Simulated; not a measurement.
## WS2: Re on a W site

Computed with an electronic-structure code, DFT PBE+D3(BJ), scalar-relativistic, plane waves, PAW. (420 eV cutoff, 2×2×2 k-mesh, Gaussian smearing of 0.01 eV, collinear spin)

Host crystal, relaxed:

```
W S
1.0
     3.15972    0.00000    0.00000
    -1.57986    2.73639    0.00000
     0.00000    0.00000   16.93947
W S
1 2
Direct
  0.33333 0.66667 0.00000
  0.66667 0.33333 0.90696
  0.66667 0.33333 0.09304
```

Supercell of 48 atoms, rows in host cell vectors: 0 -4 0; 4 4 0; 0 0 1. Atoms relax at the host's cell, keeping the symmetry that the supercell leaves at the site. The cell is small, so energies carry finite-size errors of tenths of an eV. The host's Kohn–Sham gap is 1.92 eV.

Spin-orbit coupling is left out, which matters for the bands and energies of heavy elements. Starting moments were lost in some runs.

Defect: Re on a W site, charge 0.

Command:

```bash
dft run input.yaml --threads 4 --pin off --max-ram 10240MiB --backend cpu --events-out ev --progress --plain --runs-dir out
```

The input:

```yaml
crystal:
  lattice:
    - [6.3194333884, -10.9455797038, 0.0]
    - [6.3194333884, 10.9455797038, 0.0]
    - [0.0, 0.0, 16.939467192]
  atoms:
    - { symbol: Re, position: [0.6666666667, 0.0833333333, 0.0], spin: 2.0 }
    - { symbol: W, position: [0.4166666667, 0.0833333333, 0.0] }
    - { symbol: W, position: [0.1666666667, 0.0833333333, 0.0] }
    - { symbol: W, position: [0.9166666667, 0.0833333333, 0.0] }
    - { symbol: W, position: [0.6666666667, 0.3333333333, 0.0] }
    - { symbol: W, position: [0.4166666667, 0.3333333333, 0.0] }
    - { symbol: W, position: [0.1666666667, 0.3333333333, 0.0] }
    - { symbol: W, position: [0.9166666667, 0.3333333333, 0.0] }
    - { symbol: W, position: [0.6666666667, 0.5833333333, 0.0] }
    - { symbol: W, position: [0.4166666667, 0.5833333333, 0.0] }
    - { symbol: W, position: [0.1666666667, 0.5833333333, 0.0] }
    - { symbol: W, position: [0.9166666667, 0.5833333333, 0.0] }
    - { symbol: W, position: [0.6666666667, 0.8333333333, 0.0] }
    - { symbol: W, position: [0.4166666667, 0.8333333333, 0.0] }
    - { symbol: W, position: [0.1666666667, 0.8333333333, 0.0] }
    - { symbol: W, position: [0.9166666667, 0.8333333333, 0.0] }
    - { symbol: S, position: [0.8333333333, 0.1666666667, 0.9069626205] }
    - { symbol: S, position: [0.5833333333, 0.1666666667, 0.9069626205] }
    - { symbol: S, position: [0.3333333333, 0.1666666667, 0.9069626205] }
    - { symbol: S, position: [0.0833333333, 0.1666666667, 0.9069626205] }
    - { symbol: S, position: [0.8333333333, 0.4166666667, 0.9069626205] }
    - { symbol: S, position: [0.5833333333, 0.4166666667, 0.9069626205] }
    - { symbol: S, position: [0.3333333333, 0.4166666667, 0.9069626205] }
    - { symbol: S, position: [0.0833333333, 0.4166666667, 0.9069626205] }
    - { symbol: S, position: [0.8333333333, 0.6666666667, 0.9069626205] }
    - { symbol: S, position: [0.5833333333, 0.6666666667, 0.9069626205] }
    - { symbol: S, position: [0.3333333333, 0.6666666667, 0.9069626205] }
    - { symbol: S, position: [0.0833333333, 0.6666666667, 0.9069626205] }
    - { symbol: S, position: [0.8333333333, 0.9166666667, 0.9069626205] }
    - { symbol: S, position: [0.5833333333, 0.9166666667, 0.9069626205] }
    - { symbol: S, position: [0.3333333333, 0.9166666667, 0.9069626205] }
    - { symbol: S, position: [0.0833333333, 0.9166666667, 0.9069626205] }
    - { symbol: S, position: [0.8333333333, 0.1666666667, 0.0930373795] }
    - { symbol: S, position: [0.5833333333, 0.1666666667, 0.0930373795] }
    - { symbol: S, position: [0.3333333333, 0.1666666667, 0.0930373795] }
    - { symbol: S, position: [0.0833333333, 0.1666666667, 0.0930373795] }
    - { symbol: S, position: [0.8333333333, 0.4166666667, 0.0930373795] }
    - { symbol: S, position: [0.5833333333, 0.4166666667, 0.0930373795] }
    - { symbol: S, position: [0.3333333333, 0.4166666667, 0.0930373795] }
    - { symbol: S, position: [0.0833333333, 0.4166666667, 0.0930373795] }
    - { symbol: S, position: [0.8333333333, 0.6666666667, 0.0930373795] }
    - { symbol: S, position: [0.5833333333, 0.6666666667, 0.0930373795] }
    - { symbol: S, position: [0.3333333333, 0.6666666667, 0.0930373795] }
    - { symbol: S, position: [0.0833333333, 0.6666666667, 0.0930373795] }
    - { symbol: S, position: [0.8333333333, 0.9166666667, 0.0930373795] }
    - { symbol: S, position: [0.5833333333, 0.9166666667, 0.0930373795] }
    - { symbol: S, position: [0.3333333333, 0.9166666667, 0.0930373795] }
    - { symbol: S, position: [0.0833333333, 0.9166666667, 0.0930373795] }
  host:
    lattice:
      - [3.1597166942, 0.0, 0.0]
      - [-1.5798583471, 2.7363949259, 0.0]
      - [0.0, 0.0, 16.939467192]
    atoms:
      - { symbol: W, position: [0.3333333333, 0.6666666667, 0.0] }
      - { symbol: S, position: [0.6666666667, 0.3333333333, 0.9069626205] }
      - { symbol: S, position: [0.6666666667, 0.3333333333, 0.0930373795] }
basis:
  ecutwfc: 420
  xc_grid: 2
kpoints:
  mp_grid: { grid: [2, 2, 2], shift: [0.0, 0.0, 0.0] }
hamiltonian:
  xc: pbe
  dispersion: d3bj
scf:
  occupations: { method: gaussian, width: 0.01 }
output:
  forces: true
  stress: false
  eigenvalues: true
  populations: true
  charged_corrections:
    defect_position: [0.66666667, 0.08333333, 0.0]
    epsilon: [[5.6101, 0.0, 0.0], [0.0, 5.6101, 0.0], [0.0, 0.0, 1.4325]]
  write_density: true
  write_potential: true
  elf: true
  volumetric_format: npy
magnetization:
  spin_polarized: true
relax:
  adjacent_minimum: "off"
  f_tol: 0.025
  max_steps: 45
```

From the output:

```
Warning: RAYON_NUM_THREADS=4 ignored (pool sized by the plan → 4); use --threads N
Crystal: 48 atoms, lattice volume = 2343.401 Å³
Basis set: ecut = 420 eV, 45813 PW (Γ), exchange–correlation on 180×180×240 points (8 copies of the dense FFT grid, shifted against one another)
Bands: 258, of which v1, the nominal top of the filled ones, is band 209 counted from 1 (208 counted from 0)
Symmetry: 12 space group operations
Space group: P-6m2 (ITA 187), of the structure as read, at distance tolerance 1.3e-4 Å
k-points: 4 of 8
relax step   1: F+E_penalty+E_count = -195558.97527685 eV  Δ(F+E_penalty+E_count) = +0.000e0 eV  max|allowed force component| = 2.432e-1 eV/Å  Δτ_max = 0.0000 Å
relax step   2: F+E_penalty+E_count = -195558.99091105 eV  Δ(F+E_penalty+E_count) = -1.563e-2 eV  max|allowed force component| = 1.599e-1 eV/Å  Δτ_max = 0.0252 Å
relax step   3: F+E_penalty+E_count = -195559.00019918 eV  Δ(F+E_penalty+E_count) = -9.288e-3 eV  max|allowed force component| = 2.193e-2 eV/Å  Δτ_max = 0.0115 Å
relax step   4: F+E_penalty+E_count = -195559.00019930 eV  Δ(F+E_penalty+E_count) = -1.206e-7 eV  max|allowed force component| = 2.192e-2 eV/Å  Δτ_max = 0.0000 Å
SCF converged after 4 iterations
Free energy (F): -195559.000199 eV
E sigma→0 (E₀):  -195558.999192 eV
Fermi energy:    2.298415 eV
```

The relaxation gained 0.02 eV in 4 steps. The run took 6.1 min on 4 threads of Intel(R) Xeon(R) Platinum 8488C (Sapphire Rapids), with other jobs on the host, peak memory 8.2 GiB.